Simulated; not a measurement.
# CrB2 under changes of volume

One of the cells (7.817 Å³/atom); the others are scaled copies at fixed shape and fractional positions:

```xyz
3
Lattice="2.9700 0.0000 0.0000 -1.4850 2.5721 0.0000 0.0000 0.0000 3.0700" Properties=species:S:1:pos:R:3 pbc="T T T"
Cr    0.0000    0.0000    0.0000
B     1.4850    0.8574    1.5350
B     0.0000    1.7147    1.5350
```

| Item | Value |
| --- | --- |
| Program | unnamed code |
| Functional | LDA |
| Potentials or basis | built-in PAW |
| Cutoff | 420 eV (not typed: the program's choice for these potentials) |
| k mesh | 10 × 10 × 9 |
| Occupations | fermi-dirac, width 0.05 eV |
| Spin | collinear spin, ferromagnetic start |
| Starting moments | [3.0, 0.0, 0.0] μB |

| volume (Å³/atom) | energy over the lowest point (meV/atom) | pressure (GPa) | moment (μB per cell) |
| --- | --- | --- | --- |
| 7.348 | 0.00 | -4.4 | 0.52 |
| 7.505 | 7.41 | -10.3 | 0.58 |
| 7.661 | 20.27 | -15.5 | 0.68 |
| 7.817 | 37.36 | -19.8 | 0.85 |
| 7.974 | ? | ? | ? |
| 8.130 | 83.07 | -27.0 | 1.14 |
| 8.286 | 110.87 | -30.2 | 1.24 |

Problem. What does the run at 7.974 Å³/atom give?

Solution. Energy over the lowest point 58.49 meV/atom; pressure -23.7 GPa; moment 0.99 μB per cell.

Worked out: A Birch-Murnaghan fit of order 3 (a polynomial in V^(-2/3)) to the other rows has its minimum at 7.23 Å³/atom, just outside them, with B0 = V·E''(V) = 302 GPa and B' = 4.8 at fixed shape and positions, which overstates the stiffness. It gives 58.55 meV/atom at 7.974 Å³/atom, against the run's 58.49, and -dE/dV = -23.6 GPa, against -23.7. A parabola through the other rows of the moment, of slope 0.886 μB per Å³/atom there, gives 0.96 μB, against the run's 0.99.

Energies are extrapolated to zero smearing.

Caveats: a cell with one magnetic atom can't hold antiferromagnetic order, which such compounds often take; the PAW data sets come from PBE, with cores solved anew for the run's functional, which leaves a small shift of forces and pressure.

Time and hardware: 7 timed runs behind this (LDA single point; inputs of 3 atoms) needed 3.3 to 5 s of wall time each (median 4.3 s), on 2 threads of Intel Xeon at 2.7 GHz. Launch command: `dft run input.yaml --threads 2 --pin off --max-ram 5632MiB --backend cpu --events-out ev --progress --plain --runs-dir out`. The hosts were shared, and the program was a development build.
